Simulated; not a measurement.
A run of the program is set up as follows.

The input input.yaml:

```yaml
crystal:
  lattice:
    - [1.4021288975, 0.8095194964, 6.9742947559]
    - [-1.4021288975, 0.8095194964, 6.9742947559]
    - [0.0, -1.6190389928, 6.9742947559]
  atoms:
    - { symbol: Ni, position: [-0.00725, 0.015603, -0.000873], spin: 1.0 }
    - { symbol: O, position: [0.393108, 0.374541, 0.36682] }
    - { symbol: O, position: [0.616277, 0.612644, 0.629922] }
hamiltonian:
  xc: pbe
  pseudopotentials: { kind: paw }
magnetization:
  spin_polarized: true
kpoints:
  mp_grid: { grid: [11, 11, 11] }
scf:
  occupations: { method: fermi_dirac, width: 0.05 }
output:
  forces: true
  stress: true
  eigenvalues: true
```

Potentials or basis: built-in PAW.

Launch:

```console
$ dft run input.yaml --threads 2 --pin off --max-ram 5120MiB --backend cpu --events-out ev --progress --plain --runs-dir out
```

Q: What does it give for the net moment?

A: 0.00 μB per cell.

Q: Predict the band gap on the k mesh.

A: 1.17 eV, indirect (least direct gap 1.38 eV).

Stress tensor (GPa, compression positive):
```
 2.63  0.85 -1.42
 0.85  0.96 -2.29
-1.42 -2.29 -1.17
```

Caveat: odd divisions of the mesh miss points on the zone boundary, where band edges often lie, so the gap on the mesh can be too wide; the pressure holds a Pulay correction of +0.6 GPa for the finite cutoff; the starting moments weren't kept. A k mesh can miss the band edges.
